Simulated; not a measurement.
# Y3CuSiS7, one structure, two calculations

Cell: a computed structure from the Materials Project (it need not be an observed phase), atoms as given.

```cif
data_Y3CuSiS7
_symmetry_space_group_name_H-M 'P6_3'
_symmetry_Int_Tables_number 173
_cell_length_a 9.9260
_cell_length_b 9.9260
_cell_length_c 5.7073
_cell_angle_alpha 90.000
_cell_angle_beta 90.000
_cell_angle_gamma 120.000
loop_
_atom_site_label
_atom_site_type_symbol
_atom_site_symmetry_multiplicity
_atom_site_Wyckoff_symbol
_atom_site_fract_x
_atom_site_fract_y
_atom_site_fract_z
Y Y 6 c 0.3570 0.2288 0.2432
Si Si 2 b 0.3333 0.6667 0.3309
Cu Cu 2 a 0.0000 0.0000 0.2027
S11 S 6 c 0.1641 0.9066 0.2188
S12 S 6 c 0.5230 0.1071 0.9808
S13 S 2 b 0.6667 0.3333 0.4607
```

One atom of each set is listed.

First run. Level of theory: DFT, PBE, plane waves and PAW, scalar-relativistic, 420 eV cutoff, Γ-centred 4×4×5 k-points, Fermi–Dirac smearing 0.02 eV.

```
site  V_zz (10²¹ V/m²)     η
   Y             -5.10  0.79
  Si             -0.93  0.00
  Cu              7.12  0.00
 S11              2.55  0.95
 S12              9.62  0.17
 S13              9.57  0.00
```

Second run. The same atoms and settings, except that the functional is r2SCAN and the cutoff is 500 eV.

(1) What does the second run give?

## Answers

(1) 

```
site   V_zz     η  change of V_zz
   Y  -5.08  0.81           +0.02
  Si  -0.94  0.00           -0.01
  Cu   8.80  0.00           +1.68
 S11  -2.49  0.99               –
 S12   9.96  0.15           +0.34
 S13   9.60  0.00           +0.03
```

The largest change of V_zz along a kept axis is on Cu, from 7.12 to 8.80. In per cent, |V_zz| changes by 0 on Y, +1 on Si, +24 on Cu, 0 to +3 on S (all sites that start above 0.5, bar those whose gradient vanishes or changes sign or whose main axis turns by over 40°). On S11 the largest principal value lies along another axis in the second run, so the two V_zz can't be compared directly.

Semilocal functionals underestimate gradients at Cu(I) with two or three neighbours, in Cu₂O by a fifth to nearly a half. Without spin–orbit coupling (the program notes it for Y) the gradients can shift by some per cent, and by up to a factor of two, as the program warns.

Of two timed runs behind this (inputs of 24 atoms), the shorter took 2.1 min of wall time and the longer 5.3 min, on one thread of Arm Neoverse V1. Launch command: `dft run input.yaml --threads 1 --pin off --max-ram 2560MiB --backend cpu --events-out ev --progress --plain --runs-dir out`. The hosts were shared, so the times are rough. The program was a development build.
